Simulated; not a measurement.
## Ti2Pd under changes of volume

One of the cells (15.999 Å³/atom); the others are scaled copies at fixed shape and fractional positions:

```
CELL_PARAMETERS angstrom
-1.54500 1.54500 5.02700
1.54500 -1.54500 5.02700
1.54500 1.54500 -5.02700
ATOMIC_POSITIONS crystal
Pd 0.00000 0.00000 0.00000
Ti 0.66000 0.66000 0.00000
Ti 0.34000 0.34000 0.00000
```

| Quantity | Value |
| --- | --- |
| Program | unnamed code |
| Functional | PBEsol |
| Potentials or basis | all-electron LAPW, scalar-relativistic |
| Cutoff | 242 eV (chosen from the basis error) |
| Basis error allowed | 0.002 eV/atom |
| k mesh | 12 × 12 × 12 |
| Occupations | fermi-dirac, width 0.05 eV |
| Spin | no spin polarisation |

```csv
volume (Å³/atom),energy over the lowest point (meV/atom),pressure (GPa),largest force (eV/Å)
15.039,11.90,6.7,0.831
15.359,?,?,?
15.679,0.00,-0.4,0.676
15.999,3.96,-3.4,0.610
16.319,13.62,-6.1,0.551
16.639,28.37,-8.6,0.498
16.959,47.72,-10.7,0.450
```

Task: What does the run at 15.359 Å³/atom give?

Result: Energy over the lowest point 2.41 meV/atom; pressure 2.9 GPa; largest force 0.749 eV/Å.

Worked out: A Birch-Murnaghan fit of order 3 (a polynomial in V^(-2/3)) to the other rows has its minimum at 15.63 Å³/atom with B0 = V·E''(V) = 158 GPa and B' = 4.4 at fixed shape and positions, which overstates the stiffness. It gives 2.40 meV/atom at 15.359 Å³/atom, against the run's 2.41, and -dE/dV = 2.9 GPa, against 2.9.

Energies are extrapolated to zero smearing.

The runs don't all hold the same shells in valence.

Run times: 7 timed runs behind this (PBEsol single point; inputs of 3 atoms) took 39 to 48 s of wall time each (median 43 s), on 2 threads of AMD EPYC 7R43 (Zen 3). Launch command: `dft run input.yaml --threads 2 --pin off --max-ram 6144MiB --backend cpu --events-out ev --progress --plain --runs-dir out`. The hosts were shared, so the times are rough. The program was a development build.
